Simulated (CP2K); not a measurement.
Runs of CP2K 2026.2 on ReSe2. The typed cell holds 12 atoms: a = 6.606 Å, b = 6.720 Å, c = 6.727 Å, α = 91.82°, β = 104.93°, γ = 118.93°. 

```csv
level,potentials or basis,smearing,EPS_DEFAULT,NGRIDS,points a segment of the path (NPOINTS),bands added on the path,CUTOFF of the grids,gap on the mesh (eV),pressure (GPa),largest force (eV/Å)
LDA,"GTH_POTENTIALS Re GTH-PADE-q15, Se GTH-PADE-q6; TZVP-MOLOPT-PBE-GTH basis",fermi-dirac 0.05 eV,1.0E-9,5,8,6,450 Ry,0.72,0.6,3.29
PBEsol,"POTENTIAL_UZH Re GTH-PBE-q15, Se GTH-PBE-q6; TZVP-MOLOPT-PBE-GTH basis",fermi-dirac 0.01 eV,1.0E-9,5,10,4,450 Ry,0.70,4.6,3.04
TB-mBJ,"POTENTIAL_UZH Re GTH-PBE-q15, Se GTH-PBE-q6; TZVP-MOLOPT-PBE-GTH basis",fermi-dirac 0.1 eV,1.0E-10,4,8,2,675 Ry,0.79,-,-
r2SCAN,"POTENTIAL_UZH Re GTH-SCAN-q15, Se GTH-SCAN-q6; TZVP-MOLOPT-SCAN-GTH basis",fermi-dirac 0.0259 eV,1.0E-10,5,10,2,675 Ry,(a),4.2,(b)
```

Alike in all rows: task band structure; no spin polarisation; cell as given; k mesh 5 × 5 × 4.

Task: Estimate the missing entries.

Result: (a) 0.82; (b) 2.58.

Caveats: spin-orbit coupling is left out, which moves the levels of the heavy elements; the basis of atomic orbitals isn't converged, which shifts pressures, moduli and gaps; forces of over 1 eV/Å show positions far from the minimum, so gaps and moduli don't describe the material at rest (some runs); the potentials were made for another functional, which shifts forces and pressure (some runs); this is a model potential without an energy functional, so only levels have meaning (some runs).

A k mesh can miss the band edges, and the runs leave out spin-orbit coupling on Re, Se.

Runs at the PBE level aren't shown here.

Wall-clock times with 12 atoms in the input: PBEsol band structure, 43 s; LDA band structure, 43 s; r2SCAN band structure, 82 s; TB-mBJ band structure, 6 min. They ran on 8 MPI ranks of Intel Xeon 6975P-C (Granite Rapids). Launch command: `OMP_NUM_THREADS=1 mpirun -n 8 cp2k.psmp -i rese2_bands.inp -o rese2_bands.out`. Each time covers all that its run computed. The hosts were shared with other jobs, which can slow a run.
